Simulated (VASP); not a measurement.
**BP in VASP: one cell, several levels of theory**

What does VASP give for zincblende BP, under -2.0 % equal strain in all directions, the cell held fixed? Runs: PBE, r2SCAN.

Program: VASP 6.6.1. PAW datasets, plane waves. Calculated at 0 K for a non-magnetic cell.

### Step 1. The cell

The cell comes from an earlier relaxation with r2SCAN in another program.

It is cubic, F-43m (No. 216); a = 4.446 Å in the conventional setting, 10.98 Å³ an atom. Around B lie 4 P at 1.93 Å; around P lie 4 B at 1.93 Å.

The structure in full:

```cif
data_structure
_symmetry_space_group_name_H-M 'F-43m'
_symmetry_Int_Tables_number 216
_cell_length_a 4.4459
_cell_length_b 4.4459
_cell_length_c 4.4459
_cell_angle_alpha 90.000
_cell_angle_beta 90.000
_cell_angle_gamma 90.000
_cell_volume 87.88
loop_
_atom_site_label
_atom_site_type_symbol
_atom_site_symmetry_multiplicity
_atom_site_Wyckoff_symbol
_atom_site_fract_x
_atom_site_fract_y
_atom_site_fract_z
_atom_site_occupancy
B1 B 4 a 0.00000 0.00000 0.00000 1
P1 P 4 d 0.25000 0.25000 0.75000 1
```

### Step 2. PBE at this geometry

Contents of INCAR:

```
ENCUT = 520.000000
SIGMA = 0.020000
EDIFF = 1.00e-07
GGA = PE
PREC = Accurate
IBRION = -1
ISIF = 2
ISMEAR = -1
NBANDS = 11
NELM = 120
NSW = 0
LASPH = .TRUE.
LCHARG = .FALSE.
LWAVE = .FALSE.
LREAL = .FALSE.
```

Contents of KPOINTS:

```
KPOINTS created by Atomic Simulation Environment
0
Gamma
10 10 10
0 0 0
```

Contents of KPOINTS_OPT:

```
special points
7
Reciprocal
0.0000000000 0.0000000000 0.0000000000 1
-0.5000000000 -0.5000000000 0.0000000000 1
-0.3750000000 -0.3750000000 0.2500000000 1
-0.3750000000 0.0000000000 0.3750000000 1
0.0000000000 0.0000000000 0.5000000000 1
-0.5000000000 -0.2500000000 0.2500000000 1
0.0000000000 0.4218750000 0.4218750000 1
```

Contents of POSCAR:

```
B  P
 1.0000000000000000
     0.0000000000000000    2.2229493554999999    2.2229493554999999
     2.2229493554999999    0.0000000000000000    2.2229493554999999
     2.2229493554999999    2.2229493554999999    0.0000000000000000
 B   P
   1   1
Cartesian
  0.0000000000000000  0.0000000000000000  0.0000000000000000
  1.1114746777500000  1.1114746777500000  1.1114746777500000
```

Potentials: the recommended PBE PAW datasets, 8 valence electrons in the neutral cell.

Run with:

```bash
$ mpirun -np 1 vasp_std
```

### Step 3. Single point with r2SCAN

Contents of INCAR:

```
ENCUT = 520.000000
SIGMA = 0.010000
EDIFF = 1.00e-07
ALGO = Normal
METAGGA = R2SCAN
PREC = Accurate
IBRION = -1
ISIF = 2
ISMEAR = 0
NBANDS = 11
NELM = 120
NSW = 0
LASPH = .TRUE.
LCHARG = .TRUE.
LELF = .TRUE.
LWAVE = .FALSE.
LREAL = .FALSE.
```

KPOINTS is that of step 2.

KPOINTS_OPT is that of step 2.

POSCAR is that of step 2.

**Question.** What will these runs give? Wanted: for each run, gap; pressure.

As calculated:

| level | gap (eV) | pressure (GPa) |
| --- | --- | --- |
| PBE | 1.14 | 12.32 |
| r2SCAN | 1.35 | 10.91 |

In words: The gap spans 1.14 eV (PBE) to 1.35 eV (r2SCAN). At this one volume the pressure spans 10.9 GPa (r2SCAN) to 12.3 GPa (PBE): PBE wants the largest cell and r2SCAN the smallest.

**Sources of the measured values.**

Cubic BP has the zinc-blende structure ($F\bar{4}3m$), in which each atom forms four short, strong and only weakly polar covalent bonds, making the crystal stiff and its thermal expansion small.

X-ray diffraction gives a lattice parameter of $4.534\ \text{Å}$ for crystals grown from boron dissolved in nickel [1], $4.5356 \pm 0.0009\ \text{Å}$ for powder made by magnesium reduction of $\mathrm{BPO_4}$ [1], and $4.535 \pm 0.001\ \text{Å}$ for a polycrystalline bulk sintered at high pressure and recovered [2]. A metal-flux-grown single crystal gives larger values, $4.5383 \pm 0.0008\ \text{Å}$ at $100\ \text{K}$ and $4.5399 \pm 0.0008\ \text{Å}$ at $300\ \text{K}$ [3]. The full spread, about $0.006\ \text{Å}$, exceeds the change between those two temperatures. Zero-point expansion, absent from a static calculation, is larger still, roughly $0.01\ \text{Å}$. The linear expansion coefficient at room temperature is $(3.2 \pm 0.2) \times 10^{-6}\ \text{K}^{-1}$, from a fit to combined single-crystal X-ray and powder neutron data [3].

The stiffness of the network was measured at $300\ \text{K}$ by compression in neon up to $55\ \text{GPa}$. A Vinet fit to single-crystal data gives $B_0 = 179 \pm 1\ \text{GPa}$ and $B_0' = 3.3 \pm 0.1$ [4]. A Murnaghan fit to two powders and one single crystal together, with the zero-pressure cell volume fixed at $93.45\ \text{Å}^3$, gives $174 \pm 2\ \text{GPa}$ and $3.2 \pm 0.2$ [1]. The form of equation is unlikely to explain the difference, since three forms gave nearly equal results for the single-crystal data [4]. Earlier elastic measurements, quoted in both papers, gave $173\ \text{GPa}$ [1, 4].

Nanoindentation of the sintered bulk yields an isotropic Young's modulus of $362 \pm 36\ \text{GPa}$ and a shear modulus of $157 \pm 16\ \text{GPa}$ [2]. Both rest on a Poisson's ratio of $0.15$, estimated from an earlier experimental bulk modulus of $174\ \text{GPa}$ [2].

The slight polarity of the bonds splits the zone-centre optical mode. In the ambient Raman spectrum the TO component is a very weak band at $794\ \text{cm}^{-1}$ [1]. Nonlinear fits to data taken in neon give zero-pressure slopes of $5.77$ (TO) and $5.38\ \text{cm}^{-1}\,\text{GPa}^{-1}$ (LO) [1]; an earlier LO value, measured in methanol-ethanol and quoted there, is $4.89\ \text{cm}^{-1}\,\text{GPa}^{-1}$ [1]. With $B_0 = 174\ \text{GPa}$, the mode Grüneisen parameters are $1.26$ (TO) and $1.13$ (LO) [1]. The abstract of the same paper prints $1.16$ and $1.04$ [1], but the fitted slopes reproduce the former pair.

Sources

[1] "Boron phosphide under pressure: in situ study by Raman scattering and X-ray diffraction" (2015, arXiv:1505.05714)
[2] "Mechanical properties of boron phosphides" (2019, arXiv:1901.06272)
[3] "Thermal expansion coefficients of high thermal conducting BAs and BP materials" (2019, arXiv:1906.04101)
[4] "Equation of state of single-crystal cubic boron phosphide" (2014, arXiv:1407.1677)

Wall time of the runs with 2 atoms in the input: PBE single point, 7.4 s; r2SCAN single point, 24 s. They ran on one MPI rank of Intel Xeon Platinum 8488C. Each time covers all that its run computed. The hosts were shared with other jobs, which can slow a run.
